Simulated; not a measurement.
Input for the program (plane-wave DFT, PAW):

```yaml
crystal:
  lattice:
    - [4.0167598541, -0.080954499, 0.0014167037]
    - [-0.080954499, 4.0167598541, 0.0014167037]
    - [0.0014228884, 0.0014228884, 3.9279849775]
  atoms:
    - { symbol: Tl, position: [0.0046336257, -0.0046336257, 0.0] }
    - { symbol: Pd, position: [0.5020408203, 0.4979591797, 0.0] }
    - { symbol: Pd, position: [0.510359328, 0.0170337741, 0.4959740027] }
    - { symbol: Pd, position: [-0.0170337741, 0.489640672, 0.5040259973] }
basis:
  ecutwfc: 420
kpoints:
  mp_grid: { grid: [10, 10, 10] }
hamiltonian:
  xc: pbe
scf:
  occupations: { method: gaussian, width: 0.1 }
output:
  forces: true
  stress: true
  eigenvalues: true
```

Launched with
```bash
dft run input.yaml --threads 1 --pin off --max-ram 1331MiB --backend cpu --events-out ev --progress --plain --runs-dir out
```

Theory: DFT PBE, scalar-relativistic, plane waves, PAW.

Abridged output:

```
Pseudopotentials: kind: paw
Pseudopotential: Tl, paw, valence charge 13, recommended cutoff 420 eV (normal)
Pseudopotential: Pd, paw, valence charge 18, recommended cutoff 420 eV (normal)
Functional definition: PBE
Crystal: 4 atoms, lattice volume = 63.350 Å³
Basis set: ecut = 420 eV, 1249 PW (Γ), exchange–correlation on 54×54×54 points (8 copies of the dense FFT grid, shifted against one another)
Bands: 41, of which v1, the nominal top of the filled ones, is band 34 counted from 1 (33 counted from 0)
Symmetry: 2 space group operations
Space group: C2 (ITA 5), of the structure as read, at distance tolerance 4.0e-5 Å
k-points: 282 of 1000 (time reversal used)
Initial density: superposition of atomic densities (neutral atoms: chi_scale 0, normalization atom), corrected by the library's trained network
Initial wavefunctions: pseudopotential atomic-orbital guess
Functional: x = pbe(κ = 0.804, μ = 0.21951497), c = pbe(β = 0.06672455)
SCF iter   1: F=—  HF=-32363.134131 eV  |F-HF|=—  |Δ(HF+E_count)|=         —  Δρ=5.25e-3  dr2=8.25e-3  ethr=1.77e-3  ⟨swp⟩=5.7  Hψ=43937  notcnv=0  defer=50
SCF iter   2: F=—  HF=-32363.133731 eV  |F-HF|=—  |Δ(HF+E_count)|=   3.99e-4  Δρ=2.45e-3  dr2=1.69e-3  ethr=1.23e-5  ⟨swp⟩=1.3  Hψ=14022  notcnv=0  defer=68
SCF iter   3: F=—  HF=-32363.133683 eV  |F-HF|=—  |Δ(HF+E_count)|=   4.81e-5  Δρ=4.43e-4  dr2=1.10e-4  ethr=2.53e-6  ⟨swp⟩=1.6  Hψ=13321  notcnv=0  defer=68
SCF iter   4: F=—  HF=-32363.133679 eV  |F-HF|=—  |Δ(HF+E_count)|=   4.53e-6  Δρ=1.23e-4  dr2=1.21e-5  ethr=1.65e-7  ⟨swp⟩=2.1  Hψ=13662  notcnv=0  defer=68
SCF iter   5: F=—  HF=-32363.133730 eV  |F-HF|=—  |Δ(HF+E_count)|=   5.08e-5  Δρ=3.01e-5  dr2=8.85e-7  ethr=1.81e-8  ⟨swp⟩=2.4  Hψ=16341  notcnv=0  defer=68
SCF iter   6: F=-32363.133729 eV  HF=-32363.133729 eV  |F-HF|=5.01e-8  |Δ(HF+E_count)|=   1.30e-7  Δρ=7.34e-6  dr2=6.89e-8  ethr=1.49e-10  ⟨swp⟩=7.8  Hψ=46277  notcnv=0
SCF 1 converged in 6 iterations: F = -32363.133729 eV  dr2 = 6.89e-8
SCF converged after 6 iterations
Free energy (F): -32363.133729 eV
Harris-Foulkes:  -32363.133729 eV  (|F-HF|=5.01e-8)
Internal energy: -32363.113442 eV  (E = F + TS)
E sigma→0 (E₀):  -32363.123586 eV
Entropy (-TS):   -0.020288 eV (-5.072 meV/atom)
Fermi energy:    18.899766 eV
--- Per-component energies (eV) ---
  E_band       = -336.444849
  E_kinetic    = 1888.805853
  E_local      = -6264.615943  (includes V_loc(G=0)·N_el)
  E_nonlocal   = 970.897456
  E_hartree    = 2560.595757
  E_xc         = -738.147432
  E_vxc        = -779.594453  (∫ρ·V_xc dr)
  E_paw        = -21422.812124  (= ΣΔE_a)
  E_vpaw       = -1273.141615  (= ΣTr[D̂ρ^β])
  E_aug_tail   = 0.000622  (compensation charges beyond the density's cutoff)
  E_ewald      = -9357.837631
  E_smearing   = -0.020288  (= −TS)
--- Forces (eV/Å), atoms counted from 1 ---
  atom   1  Tl     0.18059358    -0.18059358     0.00000000
  atom   2  Pd    -0.36375280     0.36375280     0.00000000
  atom   3  Pd    -0.70081338    -0.88398823     0.12220838
  atom   4  Pd     0.88398823     0.70081338    -0.12220838
--- Stress (GPa, compression-positive) ---
       13.183172       3.426805      -0.083644
        3.426805      13.183172      -0.083644
       -0.083644      -0.083644      12.948424
  P = ⅓ Tr σ = 13.1049 GPa (131.049 kbar)
--- Band table (eV; the first three rows and the last of 282) ---
  k-point 0: bands = ["-65.0307", "-64.9928", "-64.9732", "-30.9069", "-30.8827", "-30.8636", "-30.7835", "-30.7580", "-30.7554", "-30.6294", "-30.6213", "-30.6195", "7.2686", "7.2937", "7.4303", "7.4316", "7.4517", "9.2153", "13.6952", "14.8349", "14.9377", "15.0313", "15.2905", "15.3360", "17.1822", "17.3492", "17.4348", "18.0264", "18.1635", "18.5851", "18.9732", "19.0619", "19.0725", "20.0208", "20.0612", "20.3783", "23.9609", "27.3112", "27.7240", "28.7214", "29.5471"]
  k-point 1: bands = ["-65.0300", "-64.9928", "-64.9739", "-30.9051", "-30.8786", "-30.8604", "-30.7840", "-30.7590", "-30.7542", "-30.6345", "-30.6239", "-30.6218", "7.2971", "7.3055", "7.4392", "7.4410", "7.4583", "9.3240", "13.7655", "14.8624", "14.9424", "15.0580", "15.2711", "15.3534", "17.0101", "17.2585", "17.3240", "18.0206", "18.0627", "18.5229", "18.7274", "18.7510", "18.9735", "19.7514", "20.5752", "20.6004", "24.2699", "27.3152", "28.1319", "28.8944", "29.3998"]
  k-point 2: bands = ["-65.0280", "-64.9928", "-64.9758", "-30.9001", "-30.8671", "-30.8513", "-30.7855", "-30.7619", "-30.7507", "-30.6490", "-30.6314", "-30.6276", "7.3363", "7.3683", "7.4615", "7.4660", "7.4795", "9.6471", "13.9592", "14.9255", "14.9313", "15.0707", "15.1273", "15.5331", "16.6604", "16.8928", "17.2423", "17.7268", "17.9801", "18.2780", "18.2864", "18.3434", "18.6717", "18.9713", "21.5891", "21.6170", "24.4736", "27.3308", "28.7242", "28.8799", "28.9724"]
  k-point 281: bands = ["-65.0132", "-65.0015", "-64.9816", "-30.9262", "-30.8959", "-30.8789", "-30.8644", "-30.7028", "-30.6987", "-30.6626", "-30.6120", "-30.5948", "7.3281", "7.3294", "7.3476", "7.6876", "7.7247", "11.1804", "14.6797", "14.8337", "14.9227", "15.8667", "15.9605", "16.2302", "17.2732", "17.3953", "17.4654", "17.5247", "17.5826", "17.5960", "17.6814", "17.9257", "18.5704", "18.7938", "18.8140", "19.7308", "20.5552", "24.2179", "24.5870", "24.7900", "33.1272"]
```

The run converged.

Spin–orbit coupling is left out, which can shift energies with elements as heavy as these.

Time and hardware: the PBE single point behind this (4 atoms in its input) took 27 s on one thread (processor not recorded). The program was a development build.
